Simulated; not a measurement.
# NiS2: single point with PBE

Crystal: NiS2.

```
Ni S
1.0
     1.65674    0.95652    6.14582
    -1.65674    0.95652    6.14582
     0.00000   -1.91303    6.14582
Ni S
1 2
Cartesian
  0.0000 0.0000 0.0000
  0.0000 0.0000 7.3259
  0.0000 0.0000 11.1116
```

Measurements of this composition are mostly on another form, of space group No. 205.

```yaml
Program: an electronic-structure code
Task: single point
Functional: PBE
Potentials_or_basis: built-in PAW
Cutoff: "420 eV (not typed: the program's choice for these potentials)"
k_mesh: 8 × 8 × 8
Occupations: fermi-dirac, width 0.05 eV
Spin: collinear spin, program default start
Fixed_moment: 0 μB
```

```
Pressure        : 1.9 GPa
Largest force   : 0.042 eV/Å
Net moment      : 0.00 μB per cell
Absolute moment : 0.00 μB per cell
```

Forces on the atoms (eV/Å):
```
Ni   0.000  0.000  0.000
S    0.000  0.000  0.042
S    0.000  0.000 -0.042
```

Stress tensor (GPa, compression positive):
```
2.41 0.00 0.00
0.00 2.41 0.00
0.00 0.00 0.79
```

Run time: 4.5 s on 2 threads of Arm Neoverse V1 (shared host), peak memory 0.38 GiB.

Caveat: the total moment is fixed, so each spin has its own Fermi level; the thresholds are loose for stress.
